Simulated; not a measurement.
# Sr2N: response to a stretch of c alone

One table from this session's results is given with a row withheld; the runs are named, their logs left out.

Program: an electronic-structure code. Level of theory: DFT PBE, scalar-relativistic, plane waves, PAW. These are calculated values, not measurements.

## The system as given

Symmetry: R-3m, No. 166, trigonal system. Conventional cell: a = 3.841 Å, b = 3.841 Å, c = 20.995 Å, α = 90.00°, β = 90.00°, γ = 120.00°. Sr (site symmetry 3m) is surrounded by 3 N at 2.60 Å. N (site symmetry -3m) has 6 Sr at 2.60 Å as nearest neighbours.

Coordinates:

```
CELL_PARAMETERS angstrom
1.92043 1.10876 6.99850
-1.92043 1.10876 6.99850
0.00000 -2.21752 6.99850
ATOMIC_POSITIONS crystal
Sr 0.26830 0.26830 0.26830
Sr 0.73170 0.73170 0.73170
N 0.00000 0.00000 0.00000
```

The structure comes from the Materials Project (structure only).

Set-up of the first run:

(A quick probe on a coarse mesh, which set the mesh and smearing, is not shown.)

input.yaml

```yaml
crystal:
  lattice:
    - [1.920427506, 1.1087593375, 6.9984974191]
    - [-1.920427506, 1.1087593375, 6.9984974191]
    - [0.0, -2.217518675, 6.9984974191]
  atoms:
    - { symbol: Sr, position: [0.26830294, 0.26830294, 0.26830294] }
    - { symbol: Sr, position: [0.73169706, 0.73169706, 0.73169706] }
    - { symbol: "N", position: [0.0, 0.0, 0.0] }
basis:
  ecutwfc: 420
kpoints:
  mp_grid: { grid: [12, 12, 12] }
hamiltonian:
  xc: pbe
scf:
  occupations: { method: gaussian, width: 0.1 }
output:
  forces: true
  stress: true
  eigenvalues: true
relax:
  adjacent_minimum: "off"
  f_tol: 0.005
  max_steps: 80
  cell: { stress_tol: 0.05 }
```

Among the steps run: Relaxing cell and atoms; Zero strain; Strain -1.0 %; Strain +1.0 %; At -2.0 %; Strain +2.0 %; At -3.0 %; The cell strained by +3.0 %.

One table of the session follows, with a row left open; its other results are not shown here.

It belongs to the step «Energy and stress against strain (a metal throughout)». Lengths are those of the vectors of the cell that was run; stresses in GPa:

| strain (%) | ΔE (meV/atom) | c (Å) |
| --- | --- | --- |
| -3.0 | 3.9 | 20.293 |
| -2.0 | 1.7 | 20.502 |
| -1.0 | 0.4 | 20.711 |
| +0.0 | 0.0 | 20.920 |
| +1.0 | 0.4 | 21.130 |
| +2.0 | ? | ? |
| +3.0 | 3.3 | 21.548 |

Estimate the missing values for strain (%) = +2.0.

Worked estimate for «ΔE (meV/atom)». A straight line through the neighbours (1.0, 0.4) and (3.0, 3.3) gives 0.4 + (3.3 − 0.4) × (2.0 − 1.0) / (3.0 − 1.0) = 1.9; a parabola fitted to 3 rows on both sides gives 1.5.

**Answer.** ΔE (meV/atom): 1.5; c (Å): 21.339. In «ΔE (meV/atom)» the line misses by +0.4 and the parabola by 0.0.

ΔE is over the unstrained cell. Stress in GPa, positive in compression, on the Cartesian axes of the input. 

To keep in mind: Spin polarisation is off in the runs that give these values; a magnetic solution could lie lower. Warnings in the runs' records: stress scf threshold loose.

Wall-clock times: PBE single point (2 runs, 3 to 9 atoms), 2.6 to 29 s each; PBE relaxation (6 runs, 9 atoms), 85 s to 1.9 min each; PBE cell relaxation (3 atoms), 1.7 min. They ran on one thread (processor not recorded). This isn't a like-for-like benchmark. The program was a development build.
